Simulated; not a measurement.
Geometry optimisation: input, command and trajectory.

```yaml
crystal:
  lattice:
    - [3.6840010446, 0.0, 0.0]
    - [-1.8420005223, 3.1904384922, 0.0]
    - [0.0, 0.0, 6.019]
  atoms:
    - { symbol: Cr, position: [0.0, 0.0, 0.0], spin: 3.96 }
    - { symbol: Cr, position: [0.0, 0.0, 0.5], spin: 3.96 }
    - { symbol: Se, position: [0.3333333333, 0.6666666667, 0.25] }
    - { symbol: Se, position: [0.6666666667, 0.3333333333, 0.75] }
basis:
  ecutwfc: 500
kpoints:
  mp_grid: { grid: [15, 15, 8] }
hamiltonian:
  xc: r2scan
scf:
  occupations: { method: gaussian, width: 0.1 }
output:
  forces: true
  stress: true
  eigenvalues: true
  populations: true
magnetization:
  spin_polarized: true
relax:
  adjacent_minimum: "off"
  f_tol: 0.005
  max_steps: 80
  cell: { stress_tol: 0.05 }
```

```bash
dft run input.yaml --threads 1 --pin off --max-ram 2560MiB --backend cpu --events-out ev --progress --plain --runs-dir out
```

Level of theory: DFT r2SCAN, scalar-relativistic, plane waves, PAW.

Of 4 frames 4 are shown, positions in Å and forces in eV/Å; the SCF threshold varies from step to step. Steps run on the plane waves of an earlier cell, with a Pulay correction in the pressure. The basis is chosen afresh for the last frame, the zero of the energies, and at times for earlier ones too; energy and pressure step there, also at an unchanged geometry.

```xyz
4
Lattice="3.6840 0.0000 0.0000 -1.8420 3.1904 0.0000 0.0000 0.0000 6.0190" Properties=species:S:1:pos:R:3:forces:R:3 pbc="T T T" step=1 free_energy_over_end_meV_per_atom=38.31 pressure_GPa=8.00
Cr    0.0000    0.0000    0.0000    0.0000    0.0000    0.0000
Cr    0.0000    0.0000    3.0095    0.0000    0.0000    0.0000
Se    0.0000    2.1270    1.5048    0.0000    0.0000    0.0000
Se    1.8420    1.0635    4.5142    0.0000    0.0000    0.0000
4
Lattice="3.7840 0.0000 0.0000 -1.8920 3.2770 0.0000 0.0000 0.0000 6.2397" Properties=species:S:1:pos:R:3:forces:R:3 pbc="T T T" step=2 free_energy_over_end_meV_per_atom=0.76 pressure_GPa=-0.40
Cr    0.0000    0.0000    0.0000    0.0000    0.0000    0.0000
Cr    0.0000    0.0000    3.1199    0.0000    0.0000    0.0000
Se    0.0000    2.1847    1.5599    0.0000    0.0000    0.0000
Se    1.8920    1.0923    4.6798    0.0000    0.0000    0.0000
4
Lattice="3.7794 0.0000 0.0000 -1.8897 3.2731 0.0000 0.0000 0.0000 6.2270" Properties=species:S:1:pos:R:3:forces:R:3 pbc="T T T" step=3 free_energy_over_end_meV_per_atom=0.61 pressure_GPa=-0.03
Cr    0.0000    0.0000    0.0000    0.0000    0.0000    0.0000
Cr    0.0000    0.0000    3.1135    0.0000    0.0000    0.0000
Se    0.0000    2.1821    1.5567    0.0000    0.0000    0.0000
Se    1.8897    1.0910    4.6702    0.0000    0.0000    0.0000
4
Lattice="3.7794 0.0000 0.0000 -1.8897 3.2731 0.0000 0.0000 0.0000 6.2270" Properties=species:S:1:pos:R:3:forces:R:3 pbc="T T T" step=4 free_energy_over_end_meV_per_atom=0.00 pressure_GPa=-0.02
Cr    0.0000    0.0000    0.0000    0.0000    0.0000    0.0000
Cr    0.0000    0.0000    3.1135    0.0000    0.0000    0.0000
Se    0.0000    2.1821    1.5567    0.0000    0.0000    0.0000
Se    1.8897    1.0910    4.6702    0.0000    0.0000    0.0000
```

It took 7 min on 1 thread of Arm Neoverse V2 (shared host), peak memory 1.1 GiB.

The state reached may not be the lowest one. Moments started parallel, and an antiferromagnetic order may lie lower.